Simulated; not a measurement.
A sound run on GaCo (Pm-3m), parallel moments (DFT, LDA, PAW with the program's default frozen-core files, scalar-relativistic):

```yaml
crystal:
  lattice:
    - [0.0, 2.878, 2.878]
    - [2.878, 0.0, 0.0]
    - [0.0, 2.878, -2.878]
  atoms:
    - { symbol: Ga, position: [0.5, 0.5, 0.0] }
    - { symbol: Ga, position: [0.0, 0.5, 0.5] }
    - { symbol: Co, position: [0.0, 0.0, 0.0], spin: 2.0 }
    - { symbol: Co, position: [0.5, 0.0, 0.5], spin: 2.0 }
magnetization:
  spin_polarized: true
kpoints:
  mp_grid: { grid: [8, 10, 8] }
scf:
  occupations: { method: fermi_dirac, width: 0.08 }
  lower_state_search: "off"
hamiltonian:
  xc: lda
  pseudopotentials: { kind: paw }
output:
  forces: true
  stress: true
  eigenvalues: true
  populations: true
```

It converged in 20 iterations. The moments died out: the run ends unmagnetised. Pressure -13.21 GPa.

A copy of this input with one fault was run (output keys and an iteration cap apart), and the program printed:

```
Error: inconsistent input (hamiltonian.hubbard.sites[].l, hamiltonian.hubbard.sites[].shell): the file of Co doesn't list 4f, and it can't be added: PBE doesn't bind the shell 4f of the free atom, whose level lies at +1.10 eV. Type an atom or ion with it (hamiltonian.pseudopotentials.projection_atoms), take another file or name another shell
```

**Question.** What kind of fault is it?

**Answer.** It is a U on a shell that isn't there:
```diff
+  max_iter: 80
+  hubbard: { sites: [{ species: Co, l: f, u_eff: 30.0 }] }
```
